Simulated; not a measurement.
LuBi:

```
Bi Lu
1.0
     0.00000    3.10197    3.10197
     3.10197    0.00000    3.10197
     3.10197    3.10197    0.00000
Bi Lu
1 1
Direct
  0.00000 0.00000 0.00000
  0.50000 0.50000 0.50000
```

The cell comes from a database or a generator and needn't be the stable form of this composition.

Base run:

```yaml
Program: an electronic-structure code
Functional: PBEsol
Potentials_or_basis: all-electron LAPW, non-relativistic
Cutoff: 214 eV
Density_cutoff: 854 eV
Basis_error_allowed: 0.001 eV/atom
k_mesh: 8 × 8 × 8
Occupations: fermi-dirac, width 0.05 eV
Spin: no spin polarisation
```

Its results: pressure 2.4 GPa.

**Question.** The run is repeated on the same cell with these changes: potentials or basis from all-electron LAPW, non-relativistic to all-electron LAPW, scalar-relativistic; occupations from fermi-dirac, width 0.05 eV to gaussian, width 0.1 eV. What comes out?

**Answer.** Pressure -1.9 GPa.

Caveats: relativity is left out, which matters for the heavier elements (some runs).

Not every run made on this cell is shown here.

Wall time of the runs with 2 atoms in the input: PBEsol band structure, 14 s on one thread of Intel Xeon 6975P-C (Granite Rapids); PBEsol single point, 16 s on one thread of Arm Neoverse V1. Each time covers all that its run computed. The hosts were shared, so the times are rough. The program was a development build.
